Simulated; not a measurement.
# C: the effect of functional

Crystal: C.

```xyz
4
Lattice="1.2494 0.7214 8.3916 -1.2494 0.7214 8.3916 0.0000 -1.4427 8.3916" Properties=species:S:1:pos:R:3 pbc="T T T"
C     0.0000    0.0000    2.1946
C     0.0000    0.0000   18.9780
C     0.0000    0.0000    6.1968
C     0.0000    0.0000   22.9803
```

This isn't the form of C at room conditions, which is graphite.

The cell isn't the ideal one: volume scaled by 1.04.

Alike in all runs:

* Program: an electronic-structure code
* Task: single point
* Potentials or basis: all-electron LAPW, scalar-relativistic
* Basis error allowed: 0.002 eV/atom
* k mesh: 12 × 12 × 12
* Occupations: fermi-dirac, width 0.05 eV
* Spin: no spin polarisation

One run gave: gap on the mesh 0.18 eV; pressure -11.4 GPa. Which functional did it use?
A. r2SCAN
B. PBEsol
C. LDA

A.

| functional | cutoff | gap on the mesh (eV) | pressure (GPa) |
| --- | --- | --- | --- |
| LDA | 470 eV (chosen from the basis error) | 0.18 | -13.9 |
| PBEsol | 467 eV (chosen from the basis error) | 0.17 | -10.2 |
| r2SCAN | 466 eV (chosen from the basis error) | 0.18 | -11.4 |

A k mesh can miss the band edges.

Wall time of the runs with 4 atoms in the input: PBEsol single point, 36 s; LDA single point, 38 s; r2SCAN single point, 40 s. They ran on 2 threads of Arm Neoverse V1. The times give a sense of scale, and aren't a controlled comparison. The hosts were shared, so the times are rough. The program was a development build.
